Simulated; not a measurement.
All-electron card of TiCl2

```
CELL_PARAMETERS angstrom
3.56100 0.00000 0.00000
-1.78050 3.08392 0.00000
0.00000 0.00000 5.87500
ATOMIC_POSITIONS crystal
Ti 0.00000 0.00000 0.00000
Cl 0.33333 0.66667 0.25000
Cl 0.66667 0.33333 0.75000
```

Atom numbers follow the list: Ti1, Cl2, Cl3.

The geometry is COD entry 9009121, unchecked; take it as a test cell. Its inner coordinates are ideal values, not refined ones.

All numbers are computed: DFT, PBE, all-electron LAPW, scalar-relativistic; DFT, PBE, PAW with the program's default frozen-core files, scalar-relativistic.

For LAPW: a Γ-centred 12×12×6 k mesh, Fermi–Dirac smearing of 0.05 eV, basis error target 0.5 meV/atom, no spin polarisation. PAW takes a cutoff of 420 eV at this cell. The runs share mesh, smearing and spin set-up. Values come from LAPW unless marked.

```
Pressure at this cell                                                                                                  : -3.40 GPa
Band gap                                                                                                               : none: bands cross the Fermi level, a metal
Stress xx, yy, zz (compression positive)                                                                               : -5.28, -5.28, 0.38 GPa
Largest force                                                                                                          : 0.269 eV/Å on Cl2
Density of states at the Fermi level (0.2 eV bin)                                                                      : 2.75 states/eV per cell
Löwdin charges (with 0.15 e of the cell spilling out of the atomic basis, so their sizes and signs hang on that basis) : Ti1 0.69, Cl2 -0.27 e
Bader charges (from the PAW run)                                                                                       : Ti1 +1.50, Cl2 -0.75 e
Volume per atom                                                                                                        : 21.51 Å³
```

Time and hardware: of two timed runs behind this (inputs of 3 atoms), the shorter took 23 s of wall time and the longer 35 s, on one thread (processor not recorded). The program was a development build.
